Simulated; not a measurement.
Wanted: the native input for a run.

```
Task                : relaxation of cell and atoms
Functional          : r2SCAN
Potentials or basis : built-in PAW
Cutoff              : 500 eV (not typed: the program's choice for these potentials)
k mesh              : 6 × 6 × 6
Occupations         : fermi-dirac, width 0.05 eV
Spin                : no spin polarisation
```

The system is Cu2O (Cuprite).

```xyz
6
Lattice="4.2600 0.0000 0.0000 0.0000 4.2600 0.0000 0.0000 0.0000 4.2600" Properties=species:S:1:pos:R:3 pbc="T T T"
Cu    3.1950    1.0650    3.1950
Cu    3.1950    3.1950    1.0650
Cu    1.0650    3.1950    3.1950
Cu    1.0650    1.0650    1.0650
O     2.1300    2.1300    2.1300
O     0.0000    0.0000    0.0000
```

These files were run (other wordings do the same):

input.yaml

```yaml
crystal:
  lattice:
    - [4.26, 0.0, 0.0]
    - [0.0, 4.26, 0.0]
    - [0.0, 0.0, 4.26]
  atoms:
    - { symbol: Cu, position: [0.75, 0.25, 0.75] }
    - { symbol: Cu, position: [0.75, 0.75, 0.25] }
    - { symbol: Cu, position: [0.25, 0.75, 0.75] }
    - { symbol: Cu, position: [0.25, 0.25, 0.25] }
    - { symbol: O, position: [0.5, 0.5, 0.5] }
    - { symbol: O, position: [0.0, 0.0, 0.0] }
hamiltonian:
  xc: r2scan
  pseudopotentials: { kind: paw }
kpoints:
  mp_grid: { grid: [6, 6, 6] }
scf:
  occupations: { method: fermi_dirac, width: 0.05 }
output:
  forces: true
  stress: true
  write_density: true
  write_potential: true
  elf: true
  volumetric_format: npy
relax:
  f_tol: 0.01
  max_steps: 40
  cell: { stress_tol: 0.05 }
```

Potentials or basis: built-in PAW.

Command:

```sh
$ dft run input.yaml --threads 2 --pin off --max-ram 5120MiB --backend cpu --events-out ev --progress --plain --runs-dir out
```

Results of the run:

* Relaxed volume: 12.76 Å³/atom
* Relaxed cell: a = 4.246 Å, b = 4.246 Å, c = 4.246 Å, α = 90.00°, β = 90.00°, γ = 90.00°
* Space group after relaxing (to 0.05 Å): Pn-3m (No. 224)
* Energy gained by relaxing: 0.5 meV/atom
* Ionic steps: 4
* Pressure after relaxing: 0.0 GPa
* Band gap on the k mesh: 0.79 eV, direct

Caveat: the plane-wave basis is chosen anew once the cell has moved, so the energies of steps on either side of that aren't comparable; the PAW data sets come from PBE, with cores solved anew for the run's functional, which leaves a small shift of forces and pressure.

Wall time 16 s on 2 threads of INTEL(R) XEON(R) PLATINUM 8581C CPU @ 2.10GHz (Emerald Rapids) (shared host), peak memory 0.61 GiB.
